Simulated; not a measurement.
Runs of the program on TiRu. The structure is cubic, space group Pm-3m (No. 221). Conventional cell: a = 3.067 Å, b = 3.067 Å, c = 3.067 Å, α = 90.00°, β = 90.00°, γ = 90.00°. Around Ru (site symmetry m-3m) lie 8 Ti at 2.66 Å. Around Ti (site symmetry m-3m) lie 8 Ru at 2.66 Å.

| task | level | spin | cell | k mesh | points for each segment of the path | gap on the mesh (eV) | pressure (GPa) |
| --- | --- | --- | --- | --- | --- | --- | --- |
| phonons | PBEsol | off | as given | 7 × 7 × 7 | - | none | - |
| band structure | LDA | off | as given | 9 × 9 × 9 | 14 | none | (a) |
| band structure | LDA | SOC, no magnetisation | as given | 7 × 7 × 7 | 14 | none | -9.7 |
| relaxation of cell and atoms | PBEsol | off | relaxed | 9 × 9 × 9 | - | none | 0.0 |
| band structure | PBEsol | off | as given | 9 × 9 × 9 | 14 | none | -4.5 |

Alike in all rows: potentials or basis built-in PAW; cutoff (eV) 420; smearing fermi-dirac 0.05 eV.

Q: Estimate the missing entries.

A: (a) -10.1.

Caveats: the PAW data sets come from PBE, with cores solved anew for the run's functional, which leaves a small shift of forces and pressure; the plane-wave basis is chosen anew once the cell has moved, so the energies of steps on either side of that aren't comparable (some runs).

A k mesh can miss the band edges, and rows without SOC leave out spin-orbit coupling on Ru.

A gap of «none» marks a metal or a gap under the smearing width.

Runs at the PBE level aren't shown here.

Wall-clock times: LDA band structure (2 atoms), 3.4 s; PBEsol band structure (2 atoms), 4.2 s; PBEsol phonon run, 6 s; PBEsol cell relaxation (2 atoms), 12 s; LDA band structure with spin-orbit coupling (2 atoms), 13 s. They ran on 2 threads of Intel Xeon at 2.5 GHz (Skylake/Cascade Lake). This isn't a like-for-like benchmark. The hosts were shared, and the program was a development build.
